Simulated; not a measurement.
# BeSe (F-43m): single point with HSE06

Aim: the single point of BeSe with HSE06.

Program: an electronic-structure code. These are calculated values, not measurements. Logs are shortened: lines on timing, memory, paths and dates and some standing lists are left out, and cuts for length are marked.

## 1. The structure

Symmetry: F-43m, No. 216, cubic system. The conventional cell has a = 5.070 Å, b = 5.070 Å, c = 5.070 Å, α = 90.00°, β = 90.00°, γ = 90.00°. Around Se (site symmetry -43m) lie 4 Be at 2.20 Å. Around Be (site symmetry -43m) lie 4 Se at 2.20 Å.

## 2. Single point, HSE06, spin-orbit coupling, no magnetisation

Input file input:

```
crystal:
  lattice:
    - [0.0, 2.535, 2.535]
    - [2.535, 0.0, 2.535]
    - [2.535, 2.535, 0.0]
  atoms:
    - { symbol: Se, position: [0.75, 0.75, 0.75] }
    - { symbol: Be, position: [0.0, 0.0, 0.0] }
hamiltonian:
  xc: hse06
  pseudopotentials: { kind: paw_fr }
magnetization:
  noncollinear: true
  spin_orbit: true
kpoints:
  mp_grid: { grid: [4, 4, 4] }
scf:
  occupations: { method: fermi_dirac, width: 0.05 }
output:
  forces: true
  stress: true
  eigenvalues: true
```

Potentials or basis: built-in PAW.

Log:

```text
Warning: output.stress: scf.convergence.dr2_threshold = 1e-7 eV (the SCF's general default) is looser than the 2e-10 eV advised for a printed stress (1e-10 eV for each atom of the cell: 2). What an SCF threshold leaves in a stress goes as its square root, and in the free energy as the threshold itself, and one threshold admits the most on a small cell: of the crystals measured, under no hybrid functional and no lock of the moments, on runs that ended without the residual-converged pass, on stresses that held no estimate of that error, the worst erred by over 100 MPa in a component at 1e-7 eV an atom and by under 5 at 1e-10. Set scf.convergence.dr2_threshold to 2e-10 eV or tighter. The threshold is an SCF's pass mark: one that does not reach it within its budget of iterations ends unconverged, or closes short of it on a stop that the run arms, and scf.convergence.dr2_threshold's page says what that costs each kind of run
Warning: output.stress: scf.exx.energy_threshold = 1e-6 eV is looser than the 2e-8 eV advised for a stress under a hybrid functional (1e-8 eV for each atom of the cell: 2). Every SCF of the exchange loop can meet its threshold on dr2 while the loop round them stops early: no threshold on dr2 bounds what that leaves in the stress. Set scf.exx.energy_threshold to 2e-8 eV or tighter. The threshold is the loop's pass mark: a loop that does not reach it within its budget of cycles ends unconverged, and scf.exx.energy_threshold's page has the law
GPUs: using 1 of 1 available (devices: 1).
Engine: dft, x86_64-unknown-linux-gnu
Pseudopotentials: kind: paw_fr
Pseudopotential: Se, paw_fr, valence charge 16, recommended cutoff 420 eV (normal), Se.paw#standard-fr
Pseudopotential: Be, paw_fr, valence charge 2, recommended cutoff 420 eV (normal), Be.paw#standard-fr
Functional definition: HSE06
  parameter a = 0.25
  parameter omega = 0.11/bohr
  exchange = pbe_x - a*pbe_x_sr(omega) + a*exact_x_sr(omega)
  correlation = pbe_c
non-collinear run that drives no moment, with spin-orbit: no starting moment large enough to seed its density (crystal.atoms[].spin), no starting occupations that ask for one, no magnetisation constraint and no magnetic field, so the semilocal B_xc is pinned to zero
device memory: the entry about to start is reckoned to put 0.8 GiB on a device that reports 70.8 GiB free (of which the cap on the GPU budget leaves the run 18.0 GiB)
GPU FFT provider: cuFFT
GPU libraries: cuBLAS 13.8.2, cuFFT 12.4.0, cuSOLVER 12.3.4
Crystal: 2 atoms, lattice volume = 32.581 Å³
Basis set: ecut = 420 eV, 609 PW (Γ), exchange–correlation on 48×48×48 points (8 copies of the dense FFT grid, shifted against one another)
Bands: 26, of which v1, the nominal top of the filled ones, is band 18 counted from 1 (17 counted from 0)
Symmetry: 24 space group operations + 24 with time reversal
Magnetic group: BNS 216.75 (UNI 1577), of the structure as read, at distance tolerance 3.2e-5 Å
k-points: 8 of 64 (time reversal used)
Projection manifold: j_resolved (fully-relativistic pseudo-atomic orbitals)
Non-local potential: Se, projectors of the file, l = 0: 2, l = 1: 4, l = 2: 6, l = 3: 2
Non-local potential: Be, projectors of the file, l = 0: 2, l = 1: 4, l = 2: 2
PAW form: soft (Blöchl's): semilocal exchange-correlation on the pseudo side does not see the compensation charge
PAW frozen core: Se, regenerated for the run's functional, and the local potential with it (the file was generated under x = pbe(κ = 0.804, μ = 0.2195149727645171), c = pbe(β = 0.06672455060314922))
PAW frozen core: Be, regenerated for the run's functional, and the local potential with it (the file was generated under x = pbe(κ = 0.804, μ = 0.2195149727645171), c = pbe(β = 0.06672455060314922))
[... 45 lines left out ...]
SCF iter   4: F=-5564.338654 eV  HF=-5564.338654 eV  |F-HF|=1.55e-11  |Δ(HF+E_count)|=   3.09e-9  Δρ=1.26e-6  dr2=1.26e-9  dr2_m=0.00e0 (ungated)  ethr=8.57e-11  |M|=0.00e0 ∫|m|=0.00e0 μB  |m|>n=0.0e0 m-floor=0.0e0 τ_xc=0.0e0  ⟨swp⟩=2.6  Hψ=374  notcnv=0
SCF 3 converged in 4 iterations: F = -5564.338654 eV  dr2 = 1.26e-9
  Residual-converged pass: ⟨swp⟩=3.0  Hψ=432  notcnv=0  max |occ|·‖R‖ = 1.4e-6 eV (tolerance 2.4e-6 eV)  dr2=1.26e-9  dr2_m=0.00e0 (ungated)  dr2_onsite=2.27e-10  max |Δocc| = 1.3e-23
hybrid outer 2: dexx = +4.302e-7 eV, tail = 1.30e-8 eV, Δε = 2.18e-3 eV (about 8.03e-5 eV left of the loop's levels)
hybrid SCF converged: 2 outer / 9 inner (+4 warm-up), last move |dexx| = 4.30e-7 eV, tail = 1.30e-8 eV
Magnetization: |M| = 0.0000 μB,  M = (+0.0000, +0.0000, +0.0000) μB
Absolute magnetization: 0.0000 μB (∫|m|)
  site 0: m = (+0.0000, +0.0000, +0.0000) μB, |m| = 0.0000 μB  (R = 0.91 Å)
  site 1: m = (+0.0000, +0.0000, +0.0000) μB, |m| = 0.0000 μB  (R = 0.91 Å)
Free energy (F): -5564.338654 eV
Frozen-core exchange: fock
Harris-Foulkes:  -5564.338654 eV  (|F-HF|=1.55e-11)
Internal energy: -5564.338654 eV  (E = F + TS)
E sigma→0 (E₀):  -5564.338654 eV
Fermi energy:    8.749241 eV
--- Per-component energies (eV) ---
  E_band       = -424.784501
  E_kinetic    = 140.278738
  E_local      = -2481.087895  (includes V_loc(G=0)·N_el)
  E_nonlocal   = -592.561721
  E_hartree    = 1230.145216
  E_xc         = -100.711843
  E_vxc        = -96.671937  (∫ρ·V_xc dr)
  E_exx        = -71.295632  (= α·E_x^exact, valence–valence)
  E_paw        = -1922.312496  (= ΣΔE_a)
  E_vpaw       = 287.560087  (= ΣTr[D̂ρ^β])
  E_aug_tail   = -0.000585  (compensation charges beyond the density's cutoff)
  E_ewald      = -1765.714693
  E_core_change = -1.077741  (= ΣΔE_core)
  E_smearing   = -0.000000  (= −TS)
  E_closure    = -0.000003  (closes the sum)
  Σ components = -5564.338654   (vs F -5564.338654, Δ=0.00e0)
--- Forces (eV/Å), atoms counted from 1 ---
  atom   1  Se    -0.00000000     0.00000000     0.00000000
  atom   2  Be    -0.00000000     0.00000000     0.00000000
  max |Σ_I F_I| component: 3.74e-16 eV/Å
--- Stress (GPa, compression-positive) ---
        4.543393       0.000000      -0.000000
       -0.000000       4.543393       0.000000
       -0.000000       0.000000       4.543393
  P = ⅓ Tr σ = 4.5434 GPa (45.434 kbar)
--- Band table (eV; the first three rows and the last of 8) ---
  k-point 0: bands = ["-43.9030", "-43.9030", "-43.9030", "-43.9030", "-42.9942", "-42.9942", "-42.9895", "-42.9895", "-42.9895", "-42.9895", "-8.3967", "-8.3967", "6.6759", "6.6759", "7.1489", "7.1489", "7.1489", "7.1489", "12.8254", "12.8254", "13.0513", "13.0513", "13.0792", "13.0792", "13.0792", "13.0792"]
  k-point 1: bands = ["-43.9030", "-43.9028", "-43.9025", "-43.9025", "-42.9937", "-42.9937", "-42.9895", "-42.9895", "-42.9890", "-42.9889", "-7.7127", "-7.7127", "3.1489", "3.1489", "6.1463", "6.1463", "6.4211", "6.4213", "12.6744", "12.6744", "14.0353", "14.0353", "14.0755", "14.0801", "16.9141", "16.9141"]
  k-point 2: bands = ["-43.9028", "-43.9028", "-43.9020", "-43.9020", "-42.9933", "-42.9933", "-42.9894", "-42.9894", "-42.9885", "-42.9885", "-6.7568", "-6.7568", "0.4248", "0.4248", "5.6269", "5.6269", "5.8910", "5.8910", "12.5230", "12.5230", "14.0411", "14.0411", "14.0701", "14.0701", "18.3089", "18.3089"]
  k-point 7: bands = ["-43.9023", "-43.9022", "-43.9022", "-43.9019", "-42.9930", "-42.9928", "-42.9890", "-42.9888", "-42.9887", "-42.9887", "-6.1432", "-6.1429", "1.8483", "2.0168", "2.5031", "2.7107", "3.2403", "3.2524", "14.1540", "14.1556", "15.4724", "15.4771", "15.5492", "15.5510", "16.4749", "16.5983"]
```

It took 23 s on 1 × NVIDIA H100 80GB HBM3 with 2 threads of AMD EPYC 7R13 (Zen 3), shared host; peak memory 1.6 GiB.

Results:

* Free energy: -5564.3387 eV
* Pressure: 4.5 GPa
* Band gap on the k mesh: 3.22 eV, indirect (least direct gap 5.68 eV)

Levels at points of the mesh, in eV from the valence-band top:
| k point | band 15 | band 16 | band 17 | band 18 | band 19 | band 20 | band 21 | band 22 |
| --- | --- | --- | --- | --- | --- | --- | --- | --- |
| (0.00, 0.00, 0.00) | 0.00 | 0.00 | 0.00 | 0.00 | 5.68 | 5.68 | 5.90 | 5.90 |
| (0.00, 0.00, -0.50) | -1.52 | -1.52 | -1.26 | -1.26 | 5.37 | 5.37 | 6.89 | 6.89 |
| (0.00, -0.50, -0.50) | -3.31 | -3.31 | -3.11 | -3.11 | 3.22 | 3.22 | 4.94 | 4.94 |

Caveat: the k mesh is coarse (spacing up to 0.54 Å⁻¹), so the values aren't converged, least of all with exact exchange; the PAW data sets come from PBE, with cores solved anew for the run's functional, which leaves a small shift of forces and pressure; the thresholds are loose for stress.
